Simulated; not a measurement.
Input and command of a calculation (plane waves; scalar-relativistic PAW potentials unless the input names others):

```yaml
crystal:
  lattice:
    - [4.0500273094, 0.0, 0.0]
    - [-2.0250136547, 3.507426536, 0.0]
    - [0.0, 0.0, 6.6708601794]
  atoms:
    - { symbol: Ga, position: [0.6666666667, 0.3333333333, 0.5005954813] }
    - { symbol: Ga, position: [0.3333333333, 0.6666666667, 0.0005954813] }
    - { symbol: As, position: [0.6666666667, 0.3333333333, 0.8749045187] }
    - { symbol: As, position: [0.3333333333, 0.6666666667, 0.3749045187] }
basis:
  ecutwfc: 420
kpoints:
  mp_grid: { grid: [0, 12, 6] }
hamiltonian:
  xc: pbe
scf:
  occupations: { method: gaussian, width: 0.01 }
  max_iter: 50
output:
  forces: true
  eigenvalues: true
  stress: true
relax:
  adjacent_minimum: "off"
  f_tol: 0.01
  max_steps: 60
  cell: { stress_tol: 0.1 }
```

```bash
dft run input.yaml --threads 1 --pin off --max-ram 2560MiB --backend cpu --events-out ev --progress --plain --runs-dir out
```

**Question.** Will this input run?

**Answer.** The program refuses it, because of a mesh with a zero (kpoints.mp_grid.grid: [12, 12, 6] → [0, 12, 6]). With the sound run's settings it is accepted.

Abridged log:
```
Error: invalid value for `kpoints.mp_grid.grid`: each dimension must be in 1..=255
```